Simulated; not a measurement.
Mg: frozen-core PAW against all-electron methods

```
CELL_PARAMETERS angstrom
-1.77276 1.77276 1.77276
1.77276 -1.77276 1.77276
1.77276 1.77276 -1.77276
ATOMIC_POSITIONS crystal
Mg 0.00000 0.00000 0.00000
```

The cell is the one relaxed in the Materials Project (mp-110), not relaxed further here; entries there can be hypothetical.

Methods: DFT, r2SCAN, PAW with the program's default frozen-core files, scalar-relativistic; DFT, r2SCAN, all-electron LAPW, scalar-relativistic.

For PAW: a Γ-centred 14×14×14 k mesh, Fermi–Dirac smearing of 0.08 eV, cutoff 500 eV, no spin polarisation; the PAW files were made with PBE, and the program remakes their frozen cores for this functional. LAPW targets a basis error of 1 meV/atom. The runs share mesh, smearing and spin set-up. Plane-wave (PAW) pressures include the program's estimate of the Pulay term.

Stress and pressure are positive in compression.

Levels count from the Fermi level.

PAW results:

```csv
quantity,PAW
pressure (GPa),0.47
highest filled level at P (eV),-44.173
lowest empty level at P (eV),1.132
highest filled level at N (eV),-0.927
lowest empty level at N (eV),9.165
```

(1) What does full-potential LAPW give for the same quantities?

## Answers

(1) 
```csv
quantity,LAPW
pressure (GPa),0.45
highest filled level at P (eV),-44.304
lowest empty level at P (eV),1.134
highest filled level at N (eV),-0.928
lowest empty level at N (eV),9.192
```

Cost: of two timed runs behind this, the shorter took 3.6 s of wall time and the longer 8.9 s, on one thread (processor not recorded). The program was a development build.
